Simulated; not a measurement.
HgTe: strain and displacement

```
CELL_PARAMETERS angstrom
0.00000 2.92150 2.92150
2.92150 0.00000 2.92150
2.92150 2.92150 0.00000
ATOMIC_POSITIONS crystal
Hg 0.00000 0.00000 0.00000
Te 0.50000 0.50000 0.50000
```

Atom numbers follow the list: Hg1, Te2.

The geometry is COD entry 1538296, unchecked; take it as a test cell.

Spin–orbit coupling is left out, though it moves levels of the heavy atoms by tenths of an eV or more.

All numbers below come from DFT, PBE, all-electron LAPW, scalar-relativistic.

Settings: a Γ-centred 10×10×10 k mesh, Fermi–Dirac smearing of 0.08 eV, basis error target 1 meV/atom, no spin polarisation.

The unchanged cell is at 10.35 GPa, so energy changes include a term −P ΔV where the volume moves.

In a metal, stresses and small energies carry noise from the k mesh.

x, y and z are the Cartesian axes of the cell as listed; fractional coordinates follow a strain, and an engineering shear is twice the off-diagonal strain component.

With this change (x and y strained by -4 %, z held), what becomes of the energy and stress?

Energy change +197 meV/atom; stress change (xx, yy, zz, yz, xz, xy) 12.64, 12.64, 4.75, 0.00, 0.00, 0.00 GPa, compression positive.

With x and y strained by -2 %, z held: energy change +80 meV/atom; stress change (xx, yy, zz, yz, xz, xy) 5.57, 5.57, 2.12, 0.00, 0.00, 0.00 GPa, compression positive.

With atom 1 (Hg) moved by (0.1414, 0.1414, 0.0000) Å: energy change +41 meV/atom; stress change (xx, yy, zz, yz, xz, xy) 1.78, 1.78, -0.26, 0.00, 0.00, -0.62 GPa, compression positive; change of the force on Hg1 (-0.590, -0.590, 0.000) eV/Å.

With this change (equal xy, yz and zx engineering shear strains of -2 %), what becomes of the energy and stress?

Energy change +2 meV/atom; stress change (xx, yy, zz, yz, xz, xy) 0.02, 0.02, 0.02, 0.32, 0.32, 0.32 GPa, compression positive.

With this change (equal xy, yz and zx engineering shear strains of +1 %), what becomes of the energy and stress?

Energy change under 1 meV/atom; stress change (xx, yy, zz, yz, xz, xy) 0.00, 0.00, 0.00, -0.17, -0.17, -0.17 GPa, compression positive.

With this change (equal xy, yz and zx engineering shear strains of +3 %), what becomes of the energy and stress?

Energy change +5 meV/atom; stress change (xx, yy, zz, yz, xz, xy) 0.04, 0.04, 0.04, -0.51, -0.51, -0.51 GPa, compression positive.

With this change (equal xy, yz and zx engineering shear strains of -3 %), what becomes of the energy and stress?

Energy change +5 meV/atom; stress change (xx, yy, zz, yz, xz, xy) 0.04, 0.04, 0.04, 0.48, 0.48, 0.48 GPa, compression positive.

With equal xy, yz and zx engineering shear strains of -1 %: energy change under 1 meV/atom; stress change (xx, yy, zz, yz, xz, xy) 0.00, 0.00, 0.00, 0.16, 0.16, 0.16 GPa, compression positive.

With equal xy, yz and zx engineering shear strains of +2 %: energy change +2 meV/atom; stress change (xx, yy, zz, yz, xz, xy) 0.02, 0.02, 0.02, -0.34, -0.34, -0.34 GPa, compression positive.

What force constant does this one finite step give for Hg1 along its displacement (all its periodic images move with it)?

k = −ΔF·u/|u|² = 4.17 eV/Å², so the force pulls the atom back.

Time and hardware: 10 timed runs behind this (inputs of 2 atoms) took 16 s to 2.2 min of wall time each (median 51 s), on one thread of Arm Neoverse V1 or Arm Neoverse V2 (where recorded). Some hosts were shared, so the times are rough. The program was a development build.
